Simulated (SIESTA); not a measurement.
The system is TlS.

```
Tl S
1.0
     3.59564    0.00000    0.00000
     0.00000    3.59564    0.00000
     0.00000    0.00000    3.59564
Tl S
1 1
Cartesian
  1.7978 1.7978 1.7978
  0.0000 0.0000 0.0000
```

The cell comes from a database or a generator and needn't be the stable form of this composition.

| Item | Value |
| --- | --- |
| Program | SIESTA 5.4.2 |
| Task | single point |
| Functional | PBE |
| Potentials or basis | PseudoDojo 0.4 standard (PBE files) |
| Basis | DZP (energy shift 0.002 Ry; radii capped at 9.5 bohr) |
| Grid cutoff | 500 Ry |
| Energy shift | 0.002 Ry |
| k mesh | 7 × 7 × 7 |
| Occupations | fermi-dirac, width 0.05 eV |
| Spin | no spin polarisation |

On this cell: pressure 0.8 GPa; largest force zero by symmetry; band gap on the k mesh none (metal or under the smearing width).

The same run follows on a disturbed copy (atoms moved at random, drawn with an rms of 0.05 Å):

```xyz
2
Lattice="3.5956 0.0000 0.0000 0.0000 3.5956 0.0000 0.0000 0.0000 3.5956" Properties=species:S:1:pos:R:3 pbc="T T T"
Tl    1.7429    1.7947    1.8476
S     0.0049   -0.0031    0.0033
```

Task: What does the disturbed cell give?

Result: The energy (extrapolated to zero smearing) moves by +0.4 meV/atom; pressure 0.9 GPa; largest force 0.025 eV/Å; band gap on the k mesh none (metal or under the smearing width).

Forces on the atoms (eV/Å):
```
Tl   0.020  0.000 -0.015
S   -0.020  0.000  0.016
```

Stress tensor (GPa, compression positive):
```
 0.85  0.00 -0.06
 0.00  0.88  0.00
-0.06  0.00  0.86
```

Caveats: semicore shells carry a single zeta, which can move pressures by several GPa and volumes by a few percent; the basis of atomic orbitals isn't converged, which shifts pressures, moduli and gaps.

Cost: of two timed runs behind this (PBE single point; inputs of 2 atoms), the shorter took 42 s of wall time and the longer 45 s, on one thread of Arm Neoverse V1. Launch command: `siesta TlS.fdf > TlS.out 2>&1`. The hosts were shared with other jobs.
